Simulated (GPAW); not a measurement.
# As (R-3m) in GPAW: settings compared

Aim: see how the results for As move with the level of theory and the settings. Levels: r2SCAN, PBEsol+D3, HSE06. Tasks: relaxation of cell and atoms, single point.

All numbers are computed with GPAW 26.7.0; they aren't measurements. Logs are shortened: lines on timing, memory, paths and dates and some standing lists are left out, and cuts for length are marked. The log counts tension as positive stress, the text compression.

### Step 1. The structure

Symmetry: R-3m, No. 166, trigonal system. Conventional cell: a = 3.762 Å, b = 3.762 Å, c = 10.542 Å, α = 90.00°, β = 90.00°, γ = 120.00°. As (site symmetry 3m) is surrounded by 3 As at 2.51 Å.

### Step 2. Relaxation of cell and atoms, r2SCAN

Input file run.py:

```python
from ase import Atoms
from ase.filters import FrechetCellFilter
from ase.io import write
from ase.optimize import FIRE
from gpaw import GPAW, PW

atoms = Atoms(['As', 'As'],
              cell=[[1.8807968987, 1.0858785957, 3.5140619945],
                    [-1.8807968987, 1.0858785957, 3.5140619945],
                    [0.0, -2.1717571915, 3.5140619945]],
              scaled_positions=[[0.226, 0.226, 0.226],
                                [0.774, 0.774, 0.774]],
              pbc=True)

calc = GPAW(mode=PW(600),
            xc='MGGA_X_R2SCAN+MGGA_C_R2SCAN',
            kpts={'size': (6, 6, 6), 'gamma': True},
            occupations={'name': 'fermi-dirac', 'width': 0.05},
            nbands=13,
            convergence={'density': 1e-06, 'energy': 1e-06, 'eigenstates': 1e-10},
            maxiter=150,
            txt='gpaw.txt')
atoms.calc = calc
opt = FIRE(FrechetCellFilter(atoms), trajectory='relax.traj', logfile='-')
done = opt.run(fmax=0.05, steps=100)
calc.write('gs.gpw')
write('result.traj', atoms)
print('Converged:', done)
print('Cell:', atoms.cell.cellpar().round(4))
print('Volume:', round(atoms.get_volume(), 4))
print(atoms.get_scaled_positions().round(5))
```

Potentials or basis: GPAW PAW data sets (gpaw-data 1.2.1), pw.

Command:

```sh
$ OMP_NUM_THREADS=1 python run.py
```

gpaw.txt:

```text
__  _  _
 | _ |_)|_||  |
 |__||  | ||/\| - 26.7.0

Input parameters:
  mode=PW(ecut=600.0),
  convergence={'density': 1e-06, 'energy': 1e-06, 'eigenstates': 1e-10},
  kpts=MonkhorstPack(size=(6, 6, 6), gamma=True),
  maxiter=150,
  nbands=13,
  occupations=Occupations(name='fermi-dirac', width=0.05),
  xc=XC(name='MGGA_X_R2SCAN+MGGA_C_R2SCAN')

Diagonalizing LCAO Hamiltonian
Converting LCAO to pw mode

       As

       As

Atoms  # Å, Bohr magnetons
|   | symbol |         x |         y |        z |    initial magnetic moments |
|---|--------|-----------|-----------|----------|-----------------------------|
| 0 |     As | -0.000000 | -0.000000 | 2.382534 | ( 0.0000,  0.0000,  0.0000) |
| 1 |     As |  0.000000 | -0.000000 | 8.159652 | ( 0.0000,  0.0000,  0.0000) |

Unit cell  # Å
| periodic |         x |         y |        z |  lengths |    angles |
|----------|-----------|-----------|----------|----------|-----------|
|      yes |  1.880797 |  1.085879 | 3.514062 | 4.131000 | 54.167000 |
|      yes | -1.880797 |  1.085879 | 3.514062 | 4.131000 | 54.167000 |
|      yes |  0.000000 | -2.171757 | 3.514062 | 4.131000 | 54.167000 |

Number of symmetries: 12
Symmetry operations  # r_c * U_cc + t_c -> r_c
|    | kind |            matrix            |
|----|------|------------------------------|
|  0 |  E   |  1, 0, 0,  0, 1, 0,  0, 0, 1 |
|  1 |  σ   |  1, 0, 0,  0, 0, 1,  0, 1, 0 |
|  2 |  σ   |  0, 1, 0,  1, 0, 0,  0, 0, 1 |
|  3 |  C3  |  0, 1, 0,  0, 0, 1,  1, 0, 0 |
|  4 |  C3  |  0, 0, 1,  1, 0, 0,  0, 1, 0 |
|  5 |  σ   |  0, 0, 1,  0, 1, 0,  1, 0, 0 |
|  6 |  C2  |  0, 0,-1,  0,-1, 0, -1, 0, 0 |
|  7 |  S6  |  0, 0,-1, -1, 0, 0,  0,-1, 0 |
[... 102 lines left out ...]
xc functional:
  name: MGGA_X_R2SCAN+MGGA_C_R2SCAN with 2 nearest neighbor stencil

convergence criteria:
- Maximum integral of absolute [dens]ity change: 1e-06 electrons / valence electron
- Maximum [total energy] change in last 3 cyles: 1e-06 eV / valence electron
- Maximum integral of absolute [eigenst]ate change: 1e-10 eV^2 / valence electron
maximum number of iterations: 150

SCF iterations
|iter     | |      energy | eigst |  dens |
|---------|-|-------------|-------|-------|
|iter:   1| |  -27.954539 | -0.68 |       |
|iter:   2| |  -26.294433 | -1.78 | -1.19 |
|iter:   3| |-32899.472336 | +3.96 | -1.16 |
|iter:   4| |  -20.833982 | +2.31 | +1.54 |
|iter:   5| |  -26.324751 | +0.34 | -0.93 |
|iter:   6| |  -26.336408 | -1.73 | -1.49 |
|iter:   7| |  -26.336552 | -3.52 | -1.72 |
|iter:   8| |  -26.335536 | -3.76 | -1.95 |
|iter:   9| |  -26.335647 | -5.45 | -2.61 |
|iter:  10| |  -26.335715 | -5.43 | -2.86 |
|iter:  11| |  -26.335721 | -6.51 | -3.40 |
|iter:  12| |  -26.335721c| -7.39 | -3.76 |
|iter:  13| |  -26.335721c| -8.83 | -4.15 |
|iter:  14| |  -26.335721c| -9.19 | -4.42 |
|iter:  15| |  -26.335721c| -9.79 | -4.93 |
|iter:  16| |  -26.335721c|-10.54c| -6.31c|

Converged in 16 steps
Energy contributions relative to reference atoms: (reference = -123005.947200)

Energy contributions:
  Kinetic:          15.442878
  Coulomb:         -14.579175
  Zero:             -0.233469
  External:          0.000000
  Xc:              -26.964928
  Entropy:          -0.002053
  Spinorbit:         0.000000
  ----------------------------
  Free energy:     -26.336748
  Extrapolated:    -26.335721
[... 234 lines left out ...]
No gap
No difference between direct/indirect transitions

Stress tensor  # eV/Ang^3
|         x |         y |         z |
|-----------|-----------|-----------|
| -0.009051 |  0.000000 | -0.000000 |
|  0.000000 | -0.009051 | -0.000000 |
| -0.000000 | -0.000000 | -0.008495 |

Forces  # eV/Ang
|       x |        y |        z |
|---------|----------|----------|
| 0.00000 | -0.00000 |  0.03423 |  # As   0
| 0.00000 |  0.00000 | -0.03423 |  # As   1

Interpolating wave functions to new cell

       As

       As

Atoms  # Å, Bohr magnetons
|   | symbol |         x |         y |        z |    initial magnetic moments |
|---|--------|-----------|-----------|----------|-----------------------------|
| 0 |     As | -0.000000 | -0.000000 | 2.391712 | ( 0.0000,  0.0000,  0.0000) |
| 1 |     As |  0.000000 | -0.000000 | 8.183395 | ( 0.0000,  0.0000,  0.0000) |

Unit cell  # Å
| periodic |         x |         y |        z |  lengths |    angles |
|----------|-----------|-----------|----------|----------|-----------|
|      yes |  1.887220 |  1.089587 | 3.525036 | 4.144234 | 54.179347 |
|      yes | -1.887220 |  1.089587 | 3.525036 | 4.144234 | 54.179347 |
|      yes | -0.000000 | -2.179173 | 3.525036 | 4.144234 | 54.179347 |
[... 1228 lines left out ...]
Fermi level: 6.563
Eigenvalues  # (at kpt = [0.000, 0.000, 0.000])
| band index |      eig [eV] | occ [0-2] |
|------------|---------------|-----------|
|          0 |        -8.975 |     2.000 |
|          1 |         0.521 |     2.000 |
|          2 |         3.989 |     2.000 |
|          3 |         4.364 |     2.000 |
|          4 |         4.364 |     2.000 |
|          5 |         8.277 |     0.000 |
|          6 |         9.535 |     0.000 |
|          7 |         9.535 |     0.000 |
|          8 |        13.937 |     0.000 |
|          9 |        13.937 |     0.000 |
|         10 |        14.506 |     0.000 |
|         11 |        15.881 |     0.000 |
|         12 |        15.881 |     0.000 |

No gap
No difference between direct/indirect transitions

Stress tensor  # eV/Ang^3
|        x |        y |         z |
|----------|----------|-----------|
| 0.002367 | 0.000000 |  0.000000 |
| 0.000000 | 0.002367 |  0.000000 |
| 0.000000 | 0.000000 | -0.000961 |

Forces  # eV/Ang
|        x |        y |        z |
|----------|----------|----------|
|  0.00000 |  0.00000 | -0.08167 |  # As   0
| -0.00000 | -0.00000 |  0.08167 |  # As   1

Interpolating wave functions to new cell

       As

       As

Atoms  # Å, Bohr magnetons
|   | symbol |         x |         y |        z |    initial magnetic moments |
|---|--------|-----------|-----------|----------|-----------------------------|
| 0 |     As | -0.000000 | -0.000000 | 2.401759 | ( 0.0000,  0.0000,  0.0000) |
| 1 |     As | -0.000000 | -0.000000 | 8.232019 | ( 0.0000,  0.0000,  0.0000) |
[... 168 lines left out ...]
Fermi level: 6.573
Eigenvalues  # (at kpt = [0.000, 0.000, 0.000])
| band index |      eig [eV] | occ [0-2] |
|------------|---------------|-----------|
|          0 |        -8.977 |     2.000 |
|          1 |         0.533 |     2.000 |
|          2 |         3.999 |     2.000 |
|          3 |         4.366 |     2.000 |
|          4 |         4.367 |     2.000 |
|          5 |         8.274 |     0.000 |
|          6 |         9.541 |     0.000 |
|          7 |         9.541 |     0.000 |
|          8 |        13.950 |     0.000 |
|          9 |        13.950 |     0.000 |
|         10 |        14.529 |     0.000 |
|         11 |        15.895 |     0.000 |
|         12 |        15.895 |     0.000 |

No gap
No difference between direct/indirect transitions

Stress tensor  # eV/Ang^3
|        x |         y |         z |
|----------|-----------|-----------|
| 0.001743 | -0.000000 | -0.000000 |
| 0.000000 |  0.001743 |  0.000000 |
| 0.000000 |  0.000000 | -0.001585 |

Forces  # eV/Ang
|       x |        y |        z |
|---------|----------|----------|
| 0.00000 |  0.00000 | -0.05939 |  # As   0
| 0.00000 | -0.00000 |  0.05939 |  # As   1

Interpolating wave functions to new cell

       As

       As

Atoms  # Å, Bohr magnetons
|   | symbol |         x |         y |        z |    initial magnetic moments |
|---|--------|-----------|-----------|----------|-----------------------------|
| 0 |     As | -0.000000 | -0.000000 | 2.400849 | ( 0.0000,  0.0000,  0.0000) |
| 1 |     As | -0.000000 | -0.000000 | 8.234185 | ( 0.0000,  0.0000,  0.0000) |

Unit cell  # Å
| periodic |         x |         y |        z |  lengths |    angles |
|----------|-----------|-----------|----------|----------|-----------|
|      yes |  1.894921 |  1.094033 | 3.545011 | 4.165902 | 54.112443 |
|      yes | -1.894921 |  1.094033 | 3.545011 | 4.165902 | 54.112443 |
|      yes | -0.000000 | -2.188067 | 3.545011 | 4.165902 | 54.112443 |
[... 179 lines left out ...]
No gap
No difference between direct/indirect transitions

Stress tensor  # eV/Ang^3
|         x |         y |         z |
|-----------|-----------|-----------|
|  0.001043 | -0.000000 | -0.000000 |
| -0.000000 |  0.001043 |  0.000000 |
| -0.000000 |  0.000000 | -0.002267 |

Forces  # eV/Ang
|       x |        y |        z |
|---------|----------|----------|
| 0.00000 |  0.00000 | -0.03444 |  # As   0
| 0.00000 | -0.00000 |  0.03444 |  # As   1

# Writing to gs.gpw (mode='')
```

It took 11 min on 1 thread of Arm Neoverse V1, shared host; peak memory 0.49 GiB.

What came out:

* Free energy: -26.3423 eV
* Relaxed volume: 22.05 Å³/atom
* Relaxed cell: a = 4.166 Å, b = 4.166 Å, c = 4.166 Å, α = 54.11°, β = 54.11°, γ = 54.11°
* Space group after relaxing (to 0.05 Å): R-3m (No. 166)
* Energy gained by relaxing: 2.7 meV/atom
* Ionic steps: 10
* Pressure after relaxing: 0.0 GPa
* Largest force after relaxing: 0.034 eV/Å
* Band gap on the k mesh: none (metal or under the smearing width)

Forces on the atoms (eV/Å):
```
As   0.000  0.000 -0.034
As   0.000  0.000  0.034
```

Stress tensor (GPa, compression positive):
```
-0.17  0.00  0.00
 0.00 -0.17  0.00
 0.00  0.00  0.36
```

Step by step:
| step | energy change (eV) | largest force (eV/Å) | pressure (GPa) | volume (Å³) |
| --- | --- | --- | --- | --- |
| 1 | 0.0000 | 0.0709 | 1.75 | 43.06 |
| 2 | -0.0016 | 0.0342 | 1.42 | 43.21 |
| 3 | -0.0035 | 0.0264 | 0.85 | 43.49 |
| 4 | -0.0046 | 0.0880 | 0.18 | 43.85 |
| 5 | -0.0045 | 0.1189 | -0.37 | 44.20 |
| 6 | -0.0046 | 0.1124 | -0.34 | 44.19 |
| 7 | -0.0048 | 0.0997 | -0.28 | 44.17 |
| 8 | -0.0050 | 0.0817 | -0.20 | 44.15 |
| 9 | -0.0053 | 0.0594 | -0.10 | 44.12 |
| 10 | -0.0054 | 0.0344 | 0.01 | 44.10 |

Final structure:
```cif
data_structure
_symmetry_space_group_name_H-M 'P 1'
_symmetry_Int_Tables_number 1
_cell_length_a 4.1659
_cell_length_b 4.1659
_cell_length_c 4.1659
_cell_angle_alpha 54.112
_cell_angle_beta 54.112
_cell_angle_gamma 54.112
_cell_volume 44.10
loop_
_atom_site_label
_atom_site_type_symbol
_atom_site_fract_x
_atom_site_fract_y
_atom_site_fract_z
_atom_site_occupancy
As1 As 0.22575 0.22575 0.22575 1
As2 As 0.77425 0.77425 0.77425 1
```

Caveat: the real-space grid changes only in steps as the cell moves; the PAW data sets were made with another functional, which shifts forces and pressure a little. Zero-point motion and thermal expansion aren't in these numbers.

(Part 1 of 2 ends here.)
